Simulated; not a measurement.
Runs of the program on MnPd. It takes space group P4/mmm (No. 123, tetragonal). Conventional cell: a = 2.877 Å, b = 2.877 Å, c = 3.585 Å, α = 90.00°, β = 90.00°, γ = 90.00°. Around Pd (site symmetry 4/mmm) lie 8 Mn at 2.71 Å and 4 Pd at 2.88 Å. Mn (site symmetry 4/mmm) has 8 Pd at 2.71 Å and 4 Mn at 2.88 Å as nearest neighbours.

| task | level | cell | cutoff (eV) | points for each segment of the path | gap on the mesh (eV) | pressure (GPa) | moment (μB) |
| --- | --- | --- | --- | --- | --- | --- | --- |
| band structure | HSE03 | as given | 420 | 4 | none | (a) | 4.75 |
| single point | r2SCAN50 | as given | 500 | - | none | 8.1 | 4.86 |
| single point | HF | as given | 420 | - | none | (b) | 4.86 |
| relaxation of cell and atoms | HSE03 | relaxed | 420 | - | none | 0.0 | 4.77 |

Alike in all rows: potentials or basis built-in PAW; spin collinear, ferromagnetic start; k mesh 5 × 5 × 4; smearing fermi-dirac 0.05 eV; the mesh is coarse, so values aren't converged.

Q: Fill in the values left out.

A: (a) 6.6; (b) 27.9.

Caveats: all runs use coarse meshes; the magnetic or orbital state may not be the lowest; the PAW data sets come from PBE, with cores solved anew for the run's functional, which leaves a small shift of forces and pressure; the thresholds are loose for stress (some runs); so large a pressure means that the cell lies far from this level's equilibrium, or that cutoff or potentials fall short (some runs); the plane-wave basis is chosen anew once the cell has moved, so the energies of steps on either side of that aren't comparable (some runs).

A k mesh can miss the band edges, and the runs leave out spin-orbit coupling on Pd.

A gap of «none» marks a metal or a gap under the smearing width.

Wall-clock times with 2 atoms in the input: HF single point, 21 s; r2SCAN50 single point, 35 s; HSE03 cell relaxation, 75 s; HSE03 band structure, 77 s. They ran on 2 threads of AMD EPYC 9R45 (Zen 5). Launch command: `dft run input.yaml --threads 2 --pin off --max-ram 5632MiB --backend cpu --events-out ev --progress --plain --runs-dir out`. Each time covers all that its run computed. The hosts were shared, so the times are rough. The program was a development build.
